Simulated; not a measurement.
SrFeO3: the effect of functional

SrFeO3:

```
Sr Fe O
1.0
     3.82881    0.00000    0.00000
     0.00000    3.82881    0.00000
     0.00000    0.00000    3.82881
Sr Fe O
1 1 3
Direct
  0.00000 0.00000 0.00000
  0.50000 0.50000 0.50000
  0.50000 0.50000 0.00000
  0.50000 0.00000 0.50000
  0.00000 0.50000 0.50000
```

The cell is a database's computed one.

Alike in all runs:

- Program: an electronic-structure code
- Task: band structure
- Potentials or basis: built-in PAW
- Cutoff: 420 eV (not typed: the program's choice for these potentials)
- k mesh: 5 × 5 × 5
- Occupations: fermi-dirac, width 0.05 eV
- Spin: collinear spin, ferromagnetic start
- Starting moments: [0.0, 3.0, 0.0, 0.0, 0.0] μB

```csv
functional,pressure (GPa),moment (μB)
LDA,?,?
PBEsol,-7.1,3.10
RPBE,5.4,3.11
```

**Question.** What does the run with functional LDA give?

**Answer.** Pressure -13.1 GPa; moment 3.09 μB.

Caveats: a cell with one magnetic atom can't hold antiferromagnetic order, which such compounds often take; the PAW data sets come from PBE, with cores solved anew for the run's functional, which leaves a small shift of forces and pressure.

Runs at the PBE level aren't shown here.

Wall times with 5 atoms in the input: PBEsol band structure, 6.1 s; RPBE band structure, 6.3 s; LDA band structure, 8.5 s. They ran on 2 threads of Arm Neoverse V1. This isn't a like-for-like benchmark. The hosts were shared, and the program was a development build.
